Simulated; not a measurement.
# Polymorphs and borrowed structures of SnClF

SnClF was placed in 5 structures, taken from a database of computed structures, borrowed from other compounds or built from prototypes, and relaxed with PBEsol and then r2SCAN+rVV10, symmetry kept. Energies are static, from a final single point; gaps are the least over its mesh and special points. Computed values for non-magnetic cells; some structures come from databases, others from prototypes and may be hypothetical.

```
                         start   ends in  volume (Å³/atom)  energy, r2SCAN+rVV10 (meV/atom)  gap, r2SCAN+rVV10 (eV)  shaken (PBEsol)
database cell P4/nmm (6 atoms)    P4/nmm             19.27                               36                    2.66      falls 5 meV
         NaBeAs type (No. 194)  P6_3/mmc             18.11                              715                   metal       not tested
           AlClO type (No. 59)      Pmmn             22.21                              188                    2.58    falls 154 meV
            YOF type (No. 166)      R-3m             23.72                              156                    3.44     falls 73 meV
 database cell Pnma (12 atoms)      Pnma             22.05                                0                    3.62       not tested
```
Energies count from the lowest cell; the last column tells what a randomly displaced small cell does when relaxed without symmetry, which tests only the distortions that fit it.

Of the symmetric cells the lowest is the one started from database cell Pnma (12 atoms), which ends in Pnma (No. 62), 36 meV an atom below the next (database cell P4/nmm (6 atoms)). With PBEsol some shaken cells land within 15 meV an atom of the lowest symmetric one. Other structures, not tried here, could lie lower.

The falls are PBEsol's, in meV an atom on the shaken cell's own mesh; a cell that falls isn't a minimum, and its place in the table may change once it distorts.

The cells in order of energy (the first three):
- database cell Pnma (12 atoms): Pnma, 22.05 Å³ an atom. Sn has 3 F at 2.22–2.36 Å and 1 Cl at 2.53 Å; Cl has 1 Sn at 2.53 Å; F has 3 Sn at 2.22–2.36 Å.
- database cell P4/nmm (6 atoms): P4/nmm, 19.27 Å³ an atom. Sn has 4 F at 2.47 Å and 5 Cl at 3.01–3.29 Å; Cl has 5 Sn at 3.01–3.29 Å; F has 4 Sn at 2.47 Å.
- YOF type (No. 166): R-3m, 23.72 Å³ an atom. Sn is surrounded by 1 F at 2.06 Å and 3 Cl at 2.84 Å; Cl is surrounded by 3 Sn at 2.84 Å; F is surrounded by 1 Sn at 2.06 Å.

The lowest symmetric cell:
```
CELL_PARAMETERS angstrom
6.03847 0.00000 0.00000
0.00000 4.32065 0.00000
0.00000 0.00000 10.14253
ATOMIC_POSITIONS crystal
Sn 0.28830 0.75000 0.41071
Sn 0.71170 0.25000 0.58929
Sn 0.78830 0.75000 0.08929
Sn 0.21170 0.25000 0.91071
Cl 0.10407 0.75000 0.63492
Cl 0.89593 0.25000 0.36508
Cl 0.60407 0.75000 0.86508
Cl 0.39593 0.25000 0.13492
F 0.10434 0.75000 0.97752
F 0.89566 0.25000 0.02248
F 0.60434 0.75000 0.52248
F 0.39566 0.25000 0.47752
```

Spin-orbit coupling is left out, which matters wherever the heavy atoms make up the band edges.

Wall time of the runs with 6 to 12 atoms in the input: r2SCAN+rVV10 single point (5 runs), 23 to 49 s each; PBEsol relaxation (8 runs), 32 s to 3.9 min each; r2SCAN+rVV10 relaxation (5 runs), 60 s to 7.9 min each. They ran on 2 to 4 threads of various Arm Neoverse and Intel Xeon processors. Launch command of the longest: `dft run input.yaml --threads 2 --pin off --max-ram 2211MiB --backend cpu --events-out ev --progress --plain --runs-dir out`. The times give a sense of scale, and aren't a controlled comparison. The hosts were shared, so the times are rough. The program was a development build.
